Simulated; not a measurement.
# ScPt: straining the crystal, uniaxial strain along c

An exercise on one series of results from a longer session: the logs are not shown, and one member is left open.

Program: an electronic-structure code. Level of theory: DFT r2SCAN, scalar-relativistic, plane waves, PAW. These are calculated values, not measurements.

2 further runs of the same task are left out: 2 set aside as unsound or not needed.

## Starting point

The structure is cubic, space group Pm-3m (No. 221). Conventional cell: a = 3.284 Å, b = 3.284 Å, c = 3.284 Å, α = 90.00°, β = 90.00°, γ = 90.00°. Sc (site symmetry m-3m) is surrounded by 8 Pt at 2.84 Å. Pt (site symmetry m-3m) has 8 Sc at 2.84 Å as nearest neighbours.

Coordinates:

```
Sc Pt
1.0
     3.28439    0.00000    0.00000
     0.00000    3.28439    0.00000
     0.00000    0.00000    3.28439
Sc Pt
1 1
Direct
  0.50000 0.50000 0.50000
  0.00000 0.00000 0.00000
```

This cell was relaxed beforehand with the same method: volume 17.71 Å³/atom, gap on the mesh none (metal).

The unstrained cell comes from an earlier run at this level (2 atoms, E(σ→0) -14679.9970 eV, gap none (metal)).

Set-up of the first run:

File input.yaml:

```yaml
crystal:
  lattice:
    - [3.2925977249, 0.0, 0.0]
    - [0.0, 3.2925977249, 0.0]
    - [0.0, 0.0, 3.2515428904]
  atoms:
    - { symbol: Sc, position: [0.5, 0.5, 0.5] }
    - { symbol: Pt, position: [0.0, 0.0, 0.0] }
basis:
  ecutwfc: 500
kpoints:
  mp_grid: { grid: [12, 12, 12] }
hamiltonian:
  xc: r2scan
scf:
  occupations: { method: gaussian, width: 0.1 }
output:
  forces: true
  stress: true
  eigenvalues: true
relax:
  adjacent_minimum: "off"
  f_tol: 0.008
  max_steps: 40
  cell: { stress_tol: 0.05, fix: [c, angles] }
```

Among the steps run: At -1.0 %; Strain +1.0 %; The cell strained by -2.0 %; Strain +2.0 %; The cell strained by -3.0 %; At +3.0 %.

One table of the session follows, with a row left open; its other results are not shown here.

It belongs to the step «Energy and stress against strain (a metal throughout)». Lengths are those of the vectors of the cell that was run; stresses in GPa:

```
strain (%)  ΔE (meV/atom)  a (Å)  b (Å)  c (Å)
      -3.0            1.0  3.333  3.333  3.186
      -2.0              ?      ?      ?      ?
      -1.0            0.3  3.301  3.301  3.252
      +0.0            0.0  3.284  3.284  3.284
      +1.0            0.3  3.272  3.272  3.317
      +2.0            1.0  3.258  3.258  3.350
      +3.0            2.7  3.246  3.246  3.383
```

**Question.** Estimate the row for strain (%) = -2.0.

Worked estimate for «ΔE (meV/atom)». A straight line through the neighbours (-3.0, 1.0) and (-1.0, 0.3) gives 1.0 + (0.3 − 1.0) × (-2.0 + 3.0) / (-1.0 + 3.0) = 0.7; a parabola fitted to 3 rows on both sides gives 0.6.

**Answer.** ΔE (meV/atom): 0.7; a (Å): 3.317; b (Å): 3.317; c (Å): 3.219. In «ΔE (meV/atom)» the line misses by 0.0 and the parabola by -0.1.

ΔE is over the unstrained cell. Stress in GPa, positive in compression, on the Cartesian axes of the input. 

Wall time of the runs with 2 atoms in the input: r2SCAN single point, 4.1 s; r2SCAN cell relaxation (7 runs), 38 to 44 s each. They ran on one thread of Arm Neoverse V2 (where recorded). This isn't a like-for-like benchmark. Some hosts were shared, so the times are rough. The program was a development build.
